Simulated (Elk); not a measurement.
**N: equation of state with PBE**

The system is N.

```
N
1.0
     2.51947    0.00000    0.00000
    -1.25974    2.18193    0.00000
     0.00000    0.00000    2.44600
N
2
Direct
  0.33333 0.66667 0.75000
  0.66667 0.33333 0.25000
```

The real solid is made of molecules; this cell is a model form.

```json
{
  "Program": "Elk 11.2.3 (patched build)",
  "Task": "equation of state",
  "Functional": "PBE",
  "Potentials or basis": "APW+lo converged",
  "rgkmax": "10",
  "k mesh": "12 × 12 × 11",
  "Occupations": "fermi-dirac, width 0.05 eV",
  "Spin": "no spin polarisation",
  "Muffin-tin radii": "N 1.67 bohr",
  "gmaxvr": "20",
  "lmaxapw": "10",
  "lmaxo": "8",
  "nrmtscf": "1.5",
  "nxlo": "2",
  "lorbcnd": "yes",
  "nempty": "8",
  "epspot": "1e-06",
  "epsengy": "1e-05",
  "maxscl": "120",
  "tforce": "yes"
}
```

```json
{
  "Equilibrium volume": "7.06 Å³/atom",
  "Bulk modulus at fixed shape and positions": "191 GPa",
  "Pressure derivative of the bulk modulus": "3.3"
}
```

Energy against volume, from the lowest point:
| volume (Å³/atom) | energy (meV/atom) |
| --- | --- |
| 6.320 | 53.43 |
| 6.454 | 34.55 |
| 6.589 | 20.12 |
| 6.723 | 9.77 |
| 6.858 | 3.16 |
| 6.992 | 0.00 |
| 7.127 | 0.03 |

All runs of the series together: 4.9 min on 4 threads of Arm Neoverse V1, on a shared host.

Caveat: the cell was scaled at fixed shape and fractional positions, which overstates the stiffness of a crystal with free parameters, most of all of layers and chains.
